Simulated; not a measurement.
## A sublattice moved along a line in TaRu

Computed with an electronic-structure code, DFT PBEsol, scalar-relativistic, plane waves, PAW. Settings: plane waves to 420 eV, k-mesh 16×16×14 (Γ-centred), Gaussian smearing 0.15 eV. Spin–orbit coupling is left out, which can shift energies with elements as heavy as these. No spin polarisation. Energies are free energies at this smearing, counted from the undisturbed cell; pressure is positive in compression.

Zero of the scan (as given, not relaxed at this level; it stands at -5.2 GPa, and it needn't be the usual structure):

```xyz
2
Lattice="3.0530 0.0000 0.0000 0.0000 3.0530 0.0000 0.0000 0.0000 3.3890" Properties=species:S:1:pos:R:3 pbc="T T T"
Ta    1.5265    1.5265    1.6945
Ru    0.0000    0.0000    0.0000
```

Every Ta atom is moved by x along the Cartesian unit vector (0.707, -0.707, 0.000); the cell and all other atoms stay fixed. The cell is metallic on the mesh throughout.

```tsv
x (Å)	ΔE (meV/cell)	force along x on the moved atoms (eV/Å)	pressure (GPa)
-0.1000	25.4	0.51	-4.4
-0.0500	6.3	0.25	-5.0
0.0000	0.0	0.00	-5.2
0.0125	0.4	-0.06	-5.2
0.0250	1.6	-0.13	-5.1
0.0375	3.5	-0.19	-5.1
0.0625	9.9	-0.32	-4.9
0.0750	14.2	-0.38	-4.8
0.0875	19.4	-0.45	-4.6
```

By symmetry 0.1000 repeats -0.1000, -0.0750 repeats 0.0750, 0.0500 repeats -0.0500, -0.0250 repeats 0.0250 in energy, with the opposite slope along the path.

Cost: 9 of the runs behind this (PBEsol single point; inputs of 2 atoms) took 11 to 54 s of wall time each (median 50 s), on one thread of Arm Neoverse V2 or Intel Xeon at 2.5 GHz (Skylake/Cascade Lake). Launch command: `dft run input.yaml --threads 1 --pin off --max-ram 2560MiB --backend cpu --events-out ev --progress --plain --runs-dir out`. The hosts were shared, so the times are rough. The program was a development build.
